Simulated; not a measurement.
# TlF: a single-point run

Aim: a sound single-point run of TlF. The structure is shown as the input types it.

Method: density functional or hybrid calculation with the settings of its input, plane waves (as first typed).

### Step 1. The starting structure

Symmetry: Fm-3m, No. 225, cubic system. The conventional cell has a = 5.513 Å, b = 5.513 Å, c = 5.513 Å, α = 90.00°, β = 90.00°, γ = 90.00°. Tl (site symmetry m-3m) has 6 F at 2.76 Å as nearest neighbours. Around F (site symmetry m-3m) lie 6 Tl at 2.76 Å.

Structure file:

```cif
data_structure
_symmetry_space_group_name_H-M 'Fm-3m'
_symmetry_Int_Tables_number 225
_cell_length_a 5.5127
_cell_length_b 5.5127
_cell_length_c 5.5127
_cell_angle_alpha 90.000
_cell_angle_beta 90.000
_cell_angle_gamma 90.000
_cell_volume 167.53
loop_
_atom_site_label
_atom_site_type_symbol
_atom_site_symmetry_multiplicity
_atom_site_Wyckoff_symbol
_atom_site_fract_x
_atom_site_fract_y
_atom_site_fract_z
_atom_site_occupancy
Tl1 Tl 4 a 0.00000 0.00000 0.00000 1
F1 F 4 b 0.50000 0.00000 0.00000 1
```

### Step 2. The calculation

The input, input.yaml:

```yaml
crystal:
  lattice:
    - [0.0, 2.7563566042, 2.7563566042]
    - [2.7563566042, 0.0, 2.7563566042]
    - [2.7563566042, 2.7563566042, 0.0]
  atoms:
    - { symbol: Tl, position: [0.0, 0.0, 0.0] }
    - { symbol: F, position: [0.5, 0.5, 0.5] }
kpoints:
  mp_grid: { grid: [6, 6, 6] }
hamiltonian:
  xc: pbe
scf:
  occupations: { method: fixed }
  n_extra_bands: 4
  convergence: { dr2_threshold: 1.0 }
  max_iter: 85
output:
  forces: true
  stress: true
  eigenvalues: true
```

Run with:

```console
$ dft run input.yaml --threads 4 --pin off --max-ram 4608MiB --backend cpu --events-out ev --progress --plain --runs-dir out
```

What happens when this is run?

The run converged and reported no error, with warnings (force scf threshold loose, stress scf threshold loose). Its log warns: «scf.convergence.dr2_threshold = 1e0 eV is looser than this run's default, which is 1e-7 eV or tighter. The error in the forces grows as the threshold's square root ...»

The threshold asked is loose, but the program put off the close and ended at dr2 = 2.1e-10, so little accuracy was lost here.

The test: delete scf.convergence.dr2_threshold (the default then holds).

Of two timed runs behind this (inputs of 2 atoms), the shorter took 0.61 s of wall time and the longer 0.64 s, on 4 threads of Arm Neoverse N1. Among them: PBE single point, 0.61 s. The hosts were shared with other jobs. The program was a development build.
